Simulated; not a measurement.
Input file:

```yaml
crystal:
  lattice:
    - [4.0795820202, 0.0, 0.0]
    - [-2.0397910102, 3.5330216663, 0.0]
    - [0.0, 0.0, 5.41155654]
  atoms:
    - { symbol: Sn, position: [0.3333333333, 0.6666666667, 0.25] }
    - { symbol: Sn, position: [0.6666666667, 0.3333333333, 0.75] }
    - { symbol: Pt, position: [0.0, 0.0, 0.0] }
    - { symbol: Pt, position: [0.0, 0.0, 0.5] }
basis:
  ecutwfc: 420
kpoints:
  mp_grid: { grid: [12, 12, 8] }
hamiltonian:
  xc: lda
scf:
  occupations: { method: gaussian, width: 0.1 }
output:
  forces: true
  stress: true
  eigenvalues: true
```

Command:
```bash
dft run input.yaml --threads 1 --pin off --max-ram 1331MiB --backend cpu --events-out ev --progress --plain --runs-dir out
```

All numbers below come from DFT LDA, scalar-relativistic, plane waves, PAW.

Part of what the program printed, abridged (final results; tables in files aren't shown):

```
SCF 1 converged in 7 iterations: F = -36251.424351 eV  dr2 = 3.48e-8
SCF converged after 7 iterations
Free energy (F): -36251.424351 eV
Harris-Foulkes:  -36251.424351 eV  (|F-HF|=1.53e-8)
Internal energy: -36251.417181 eV  (E = F + TS)
E sigma→0 (E₀):  -36251.420766 eV
Entropy (-TS):   -0.007170 eV (-1.792 meV/atom)
Fermi energy:    16.476954 eV
--- Per-component energies (eV) ---
  E_band       = -529.112437
  E_kinetic    = 1662.492810
  E_local      = -5403.465727  (includes V_loc(G=0)·N_el)
  E_nonlocal   = 359.120577
  E_hartree    = 2485.860720
  E_xc         = -1281.250727
  E_vxc        = -806.459515  (∫ρ·V_xc dr)
  E_paw        = -26352.678029  (= ΣΔE_a)
  E_vpaw       = -1312.524185  (= ΣTr[D̂ρ^β])
  E_aug_tail   = 0.000360  (compensation charges beyond the density's cutoff)
  E_ewald      = -7723.274700
  E_core_change = 1.777535  (= ΣΔE_core)
  E_smearing   = -0.007170  (= −TS)
--- Forces (eV/Å), atoms counted from 1 ---
  atom   1  Sn     0.00000000     0.00000000     0.00000000
  atom   2  Sn     0.00000000     0.00000000     0.00000000
  atom   3  Pt     0.00000000     0.00000000     0.00000000
  atom   4  Pt     0.00000000     0.00000000     0.00000000
--- Stress (GPa, compression-positive) ---
        0.952542       0.000000       0.000000
        0.000000       0.952542       0.000000
        0.000000       0.000000       0.241532
  P = ⅓ Tr σ = 0.7155 GPa (7.155 kbar)
--- Band table (eV; the first three rows and the last of 95) ---
  k-point 0: bands = ["-82.3781", "-82.3619", "-36.7779", "-36.4984", "-36.4984", "-36.4660", "-36.4660", "-36.4458", "-5.0239", "-5.0239", "-4.9701", "-4.9701", "-4.9568", "-4.9484", "-4.9484", "-4.9377", "-4.9170", "-4.9170", "4.8373", "9.8885", "10.1403", "10.5952", "10.9628", "10.9628", "12.1963", "12.1963", "13.1634", "13.1634", "14.4975", "14.4975", "17.7531", "18.2588", "18.2588", "20.2998", "21.2781", "21.8894", "21.8894", "22.4465", "23.2156"]
  k-point 1: bands = ["-82.3775", "-82.3626", "-36.7655", "-36.4971", "-36.4971", "-36.4673", "-36.4673", "-36.4586", "-5.0208", "-5.0208", "-4.9705", "-4.9705", "-4.9559", "-4.9483", "-4.9483", "-4.9383", "-4.9199", "-4.9199", "4.9314", "8.9332", "10.7142", "11.0330", "11.0330", "11.0947", "12.2506", "12.2506", "13.0706", "13.0706", "14.3118", "14.3118", "17.4448", "18.5104", "18.5104", "20.5622", "20.7154", "21.8268", "21.8268", "22.7437", "23.2604"]
  k-point 2: bands = ["-82.3758", "-82.3643", "-36.7301", "-36.4952", "-36.4936", "-36.4936", "-36.4708", "-36.4708", "-5.0121", "-5.0121", "-4.9723", "-4.9723", "-4.9534", "-4.9480", "-4.9480", "-4.9399", "-4.9275", "-4.9275", "5.2102", "7.9351", "11.0572", "11.2385", "11.2385", "11.9911", "12.4102", "12.4102", "12.8062", "12.8062", "13.8898", "13.8898", "16.9154", "19.1257", "19.1257", "19.6648", "21.1470", "21.6191", "21.6191", "23.1058", "23.3870"]
  k-point 94: bands = ["-82.3700", "-82.3700", "-36.6131", "-36.6131", "-36.4844", "-36.4844", "-36.4838", "-36.4838", "-4.9907", "-4.9907", "-4.9772", "-4.9772", "-4.9458", "-4.9458", "-4.9427", "-4.9427", "-4.9103", "-4.9103", "8.2063", "8.2063", "11.1002", "11.1002", "11.3071", "11.3071", "12.3040", "12.3040", "12.9935", "12.9935", "13.1404", "13.1404", "15.0065", "15.0065", "15.3761", "15.3761", "22.8788", "22.8788", "23.9948", "23.9948", "24.6303"]
```

The run converged.

Spin–orbit coupling is left out, which can shift energies with elements as heavy as these.

Run time: the LDA single point behind this (4 atoms in its input) needed 24 s of wall time on one thread (processor not recorded). The program was a development build.
